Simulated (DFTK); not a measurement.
# YS under changes of volume

One of the cells (20.653 Å³/atom); the others are scaled copies at fixed shape and fractional positions:

```
CELL_PARAMETERS angstrom
0.00000 2.74365 2.74365
2.74365 0.00000 2.74365
2.74365 2.74365 0.00000
ATOMIC_POSITIONS crystal
Y 0.50000 0.50000 0.50000
S 0.00000 0.00000 0.00000
```

| Property | Result |
| --- | --- |
| Program | DFTK 0.8.2 |
| Functional | PBE |
| Potentials or basis | dojo.nc.sr.pbe.v0_4_1.standard.upf (PBE) |
| Cutoff | 980 eV |
| k mesh | 8 × 8 × 8 |
| Occupations | fermi-dirac, width 0.05 eV |
| Spin | no spin polarisation |

```csv
volume (Å³/atom),energy over the lowest point (meV/atom),pressure (GPa)
19.414,48.75,9.7
19.827,?,?
20.240,12.42,4.6
20.653,3.52,2.4
21.066,0.00,0.4
21.479,1.31,-1.4
21.892,6.98,-3.0
```

**Question.** What does the run at 19.827 Å³/atom give?

**Answer.** Energy over the lowest point 27.27 meV/atom; pressure 7.0 GPa.

Worked out: A Birch-Murnaghan fit of order 3 (a polynomial in V^(-2/3)) to the other rows has its minimum at 21.15 Å³/atom with B0 = V·E''(V) = 94 GPa and B' = 4.3. It gives 27.27 meV/atom at 19.827 Å³/atom, against the run's 27.27, and -dE/dV = 7.0 GPa, against 7.0.

Energies are extrapolated to zero smearing.

Timing: 7 timed runs behind this (PBE single point; inputs of 2 atoms) took 45 to 55 s of wall time each (median 45 s), on one thread of Intel Xeon Platinum 8488C (Sapphire Rapids). Launch command: `julia --threads=1 run.jl`. The hosts were shared, so the times are rough.
